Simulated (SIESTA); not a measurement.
SiO2:

```
CELL_PARAMETERS angstrom
5.06109 0.00000 0.00000
-2.53054 4.38303 0.00000
0.00000 0.00000 5.54050
ATOMIC_POSITIONS crystal
Si 0.50000 0.00000 0.00000
Si 0.50000 0.50000 0.33333
Si 0.00000 0.50000 0.66667
O 0.41726 0.20863 0.16667
O 0.79137 0.20863 0.83333
O 0.20863 0.41726 0.50000
O 0.58274 0.79137 0.16667
O 0.20863 0.79137 0.83333
O 0.79137 0.58274 0.50000
```

The cell comes from a database or a generator and needn't be the stable form of this composition.

Base run:

- Program: SIESTA 5.4.2
- Functional: LDA
- Potentials or basis: PseudoDojo 0.4 standard (LDA files)
- Basis: DZP (energy shift 0.003 Ry)
- Grid cutoff: 800 Ry
- Energy shift: 0.003 Ry
- k mesh: 6 × 6 × 5
- Occupations: fermi-dirac, width 0.05 eV
- Spin: no spin polarisation

Its results: band gap on the k mesh 5.69 eV, indirect (least direct gap 5.90 eV); pressure -0.4 GPa; largest force 0.271 eV/Å.

Q: The run is repeated on the same cell with these changes: functional from LDA to PBEsol; potentials or basis from PseudoDojo 0.4 standard (LDA files) to PseudoDojo 0.4 standard (PBEsol files). What comes out?

A: Band gap on the k mesh 5.78 eV, indirect (least direct gap 5.99 eV); pressure 4.5 GPa; largest force 0.498 eV/Å.

Caveats: the basis of atomic orbitals isn't converged, which shifts pressures, moduli and gaps.

Not every run made on this cell is shown here.

Wall time of the runs with 9 atoms in the input: LDA band structure, 5.1 min; PBEsol band structure, 5.5 min. They ran on one thread of Intel Xeon at 2.5 GHz (Skylake/Cascade Lake). Launch command of the longer: `siesta SiO2.fdf > SiO2.out 2>&1`. This isn't a like-for-like benchmark. The hosts were shared with other jobs.
